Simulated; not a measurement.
Wanted: the native input for a run.

- Task: band structure
- Functional: BLYP
- Potentials or basis: all-electron LAPW, scalar-relativistic
- Cutoff: 199 eV (chosen from the basis error)
- Basis error allowed: 0.001 eV/atom
- k mesh: 8 × 8 × 8
- Occupations: fermi-dirac, width 0.05 eV
- Spin: no spin polarisation

Crystal: InTe.

```xyz
2
Lattice="0.0000 3.0800 3.0800 3.0800 0.0000 3.0800 3.0800 3.0800 0.0000" Properties=species:S:1:pos:R:3 pbc="T T T"
Te    3.0800    3.0800    3.0800
In    0.0000    0.0000    0.0000
```

The input as run:

input.yaml

```yaml
crystal:
  lattice:
    - [0.0, 3.08, 3.08]
    - [3.08, 0.0, 3.08]
    - [3.08, 3.08, 0.0]
  atoms:
    - { symbol: Te, position: [0.5, 0.5, 0.5] }
    - { symbol: In, position: [0.0, 0.0, 0.0] }
kpoints:
  mp_grid: { grid: [8, 8, 8] }
  band_path:
    path:
      - [0.0, 0.0, 0.0]
      - [0.5, 0.0, 0.5]
      - [0.5, 0.25, 0.75]
      - [0.375, 0.375, 0.75]
      - [0.0, 0.0, 0.0]
      - [0.5, 0.5, 0.5]
      - [0.625, 0.25, 0.625]
      - [0.5, 0.25, 0.75]
    npoints: 8
scf:
  occupations: { method: fermi_dirac, width: 0.05 }
hamiltonian:
  xc: blyp
  pseudopotentials: { kind: all_electron, lapw: { basis_error: 0.001 } }
output:
  forces: true
  stress: true
  eigenvalues: true
```

Potentials or basis: all-electron LAPW, scalar-relativistic.

Launch:

```sh
$ dft run input.yaml --threads 1 --pin off --max-ram 3072MiB --backend cpu --events-out ev --progress --plain --runs-dir out
```

Results of the run:

- Pressure: 7.0 GPa
- Band gap along the path: none (metal or under the smearing width)

Caveat: spin-orbit coupling is left out, which moves the levels of the heavy elements.

Run time: 13 s on 1 thread of Arm Neoverse V1 (shared host), peak memory 0.31 GiB.
